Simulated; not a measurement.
Runs of the program on Sb. The structure is tetragonal, space group I4/mmm (No. 139). Conventional cell: a = 3.153 Å, b = 3.153 Å, c = 5.424 Å, α = 90.00°, β = 90.00°, γ = 90.00°. Sb (site symmetry 4/mmm) is surrounded by 12 Sb at 3.15 to 3.51 Å. This isn't the form of Sb at room conditions, which is rhombohedral.

```csv
task,level,spin,cell,k mesh,points for each segment of the path,gap on the mesh (eV),pressure (GPa),relaxed volume (Å³/atom)
relaxation of cell and atoms,BLYP,off,relaxed,12 × 12 × 12,-,none,0.0,(a)
band structure,revPBE,off,as given,12 × 12 × 12,14,none,2.7,-
relaxation of cell and atoms,revPBE,off,relaxed,12 × 12 × 12,-,none,0.0,28.05
band structure,PBEsol,"SOC, no magnetisation",as given,9 × 9 × 9,14,none,(b),-
band structure,RPBE,off,as given,12 × 12 × 12,14,none,3.1,-
```

Alike in all rows: potentials or basis built-in PAW; cutoff (eV) 420; smearing fermi-dirac 0.05 eV.

Q: Fill in the values left out.

A: (a) 32.30; (b) -1.0.

Caveats: the PAW data sets come from PBE, with cores solved anew for the run's functional, which leaves a small shift of forces and pressure; the plane-wave basis is chosen anew once the cell has moved, so the energies of steps on either side of that aren't comparable (some runs); spin-orbit coupling is left out, which moves the levels of the heavy elements (some runs); the volume moved by over 15 % (some runs).

A k mesh can miss the band edges, and rows without SOC leave out spin-orbit coupling on Sb.

A gap of «none» marks a metal or a gap under the smearing width.

Runs at the PBE level aren't shown here.

Wall time of the runs: RPBE band structure, 2.8 s; revPBE band structure, 2.9 s; PBEsol band structure with spin-orbit coupling, 15 s; revPBE cell relaxation, 17 s; BLYP cell relaxation, 30 s. They ran on 2 threads of Arm Neoverse V1. Launch command: `dft run input.yaml --threads 2 --pin off --max-ram 5632MiB --backend cpu --events-out ev --progress --plain --runs-dir out`. This isn't a like-for-like benchmark. The hosts were shared, so the times are rough. The program was a development build.
